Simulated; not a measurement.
The system is Hf.

```xyz
2
Lattice="3.1967 0.0000 0.0000 -1.5983 2.7684 0.0000 0.0000 0.0000 5.0578" Properties=species:S:1:pos:R:3 pbc="T T T"
Hf    1.5984    0.9228    3.7934
Hf    0.0000    1.8456    1.2645
```

Base run:

- Program: an electronic-structure code
- Functional: r2SCAN
- Potentials or basis: all-electron LAPW, scalar-relativistic
- Cutoff: 213 eV (chosen from the basis error)
- Basis error allowed: 0.001 eV/atom
- k mesh: 10 × 10 × 5
- Occupations: fermi-dirac, width 0.05 eV
- Spin: no spin polarisation

Its results: pressure -0.3 GPa.

Task: After a change of settings the same cell gave: pressure 0.6 GPa. Which change was it?
A. functional from r2SCAN to PBE
B. functional from r2SCAN to PBEsol
C. functional from r2SCAN to PBEsol; potentials or basis from all-electron LAPW, scalar-relativistic to all-electron PAW datasets made for the crystal
D. functional from r2SCAN to LDA

Result: A.

The runs don't all hold the same shells in valence.

Time and hardware: 7 timed runs behind this (inputs of 2 atoms) needed 17 to 32 s of wall time each (median 27 s), on one thread of Arm Neoverse V1. The hosts were shared, so the times are rough. The program was a development build.
